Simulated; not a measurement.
Debugging a charge-density difference against the sublattices of YbCuBi, space group P6_3/mmc (unnamed code's Python interface).

`drho.py`:
```python
'''Density difference of YbCuBi against its sublattices.'''

import dft as az
import numpy as np

vectors0 = np.array([
    [4.59588599, 0.0, 0.0],
    [-2.29794299, 3.98015402, 0.0],
    [0.0, 0.0, 8.010399],
])
sites = [
    ('Yb', (0.0, 0.0, 0.0)),
    ('Yb', (0.0, 0.0, 0.5)),
    ('Cu', (1 / 3, 2 / 3, 0.75)),
    ('Cu', (2 / 3, 1 / 3, 0.25)),
    ('Bi', (2 / 3, 1 / 3, 0.75)),
    ('Bi', (1 / 3, 2 / 3, 0.25)),
]


def crystal_on(cell):
    crystal = az.Crystal(lattice=az.Lattice.of(cell))
    for symbol, position in sites:
        crystal = crystal.atom(symbol, position)
    return crystal

# same cell, cutoff and mesh for the crystal and its parts
def solve(crystal):
    return (
        crystal.calculation()
        .functional('PBEsol')
        .occupations('Marzari-Vanderbilt', width=0.15)  # fractional filling near the Fermi level
        .scf(tolerance=1e-09)
        .basis(460, grid_basis='typed')
        .kpoints(6, 6, 3)  # sampling of the Brillouin zone
        .density()
        .run(threads=1)
    )


whole = solve(crystal_on(vectors0))
difference = whole.density().channels[0].density_e_per_ang3.copy()
binding = whole.report['free_energy_ev']
for element in ['Yb', 'Cu', 'Bi']:
    part = az.Crystal(lattice=az.Lattice.of(vectors0))
    for symbol, position in sites:
        if symbol == element:
            part = part.atom(symbol, position)
    alone = solve(part)
    difference -= alone.density().channels[0].density_e_per_ang3
    binding -= alone.report()['free_energy_ev']
    print(f'{element} sublattice: {alone.report["n_electrons"]:g} electrons, {alone.report["n_iterations"]} iterations')

voxel = abs(np.linalg.det(vectors0)) / difference.size
print(f'energy of the crystal less its unpolarised sublattices: {binding / len(sites):.4f} eV/atom')
print(f'net charge of the difference {difference.sum() * voxel:.5f} e, charge rearranged {0.5 * np.abs(difference).sum() * voxel:.3f} e')
print(f'extremes {difference.min():.4f} and {difference.max():.4f} e/A^3')
for (symbol, position) in sites:
    index = tuple(int(round(p * n)) % n for p, n in zip(position, difference.shape))
    print(f'  change of the pseudo-density at the grid point nearest {symbol}: {difference[index]:+.4f} e/A^3')
profile = difference.mean(axis=(0, 1))
print('planar mean along the third vector:', np.round(profile[:: max(len(profile) // 12, 1)], 4))
```

```console
$ python drho.py
Traceback (most recent call last):
  File "drho.py", line 51, in <module>
    binding -= alone.report()['free_energy_ev']
               ~~~~~~~~~~~~^^
TypeError: 'dict' object is not callable
```

Find the fault and give the corrected script.

The fault: report is a dict, not a method. Mended:

```diff
--- before
+++ after
@@ -50,3 +50,3 @@
     difference -= alone.density().channels[0].density_e_per_ang3
-    binding -= alone.report()['free_energy_ev']
+    binding -= alone.report['free_energy_ev']
     print(f'{element} sublattice: {alone.report["n_electrons"]:g} electrons, {alone.report["n_iterations"]} iterations')
```

After the fix:

```console
$ python drho.py
Yb sublattice: 48 electrons, 66 iterations
Cu sublattice: 38 electrons, 9 iterations
Bi sublattice: 30 electrons, 7 iterations
energy of the crystal less its unpolarised sublattices: -2.7589 eV/atom
net charge of the difference -0.00000 e, charge rearranged 1.271 e
extremes -0.6685 and 0.0656 e/A^3
  change of the pseudo-density at the grid point nearest Yb: -0.4125 e/A^3
  change of the pseudo-density at the grid point nearest Yb: -0.4125 e/A^3
  change of the pseudo-density at the grid point nearest Cu: -0.6685 e/A^3
  change of the pseudo-density at the grid point nearest Cu: -0.6685 e/A^3
  change of the pseudo-density at the grid point nearest Bi: -0.0094 e/A^3
  change of the pseudo-density at the grid point nearest Bi: -0.0094 e/A^3
planar mean along the third vector: [-0.0177  0.0034  0.0089 -0.011   0.0089  0.0034 -0.0177  0.0034  0.0089
 -0.011   0.0089  0.0034]
```

Notes:
- Semilocal functionals put the nearly full 4f shell of Yb too close to the Fermi level.
- The mesh is modest for a metal, so energies can be off by several to tens of meV an atom and pressures by half a GPa or more; differences at equal mesh fare better.
- Spin-orbit coupling, which matters for elements this heavy, is left out.
- The fields are valence quantities on the plane-wave grid; their values near the nuclei depend on the potentials.
- This cell is a computed structure, which may not be the phase found in nature.
- Charge moved counts every rearrangement, bonding and polarisation too, and is no transfer between atoms; the bare sublattices are artificial references. Values near the nuclei depend on the potentials.
- Timing: 46 s on 1 thread of Arm Neoverse V1, on a shared host, peak memory 0.55 GiB.
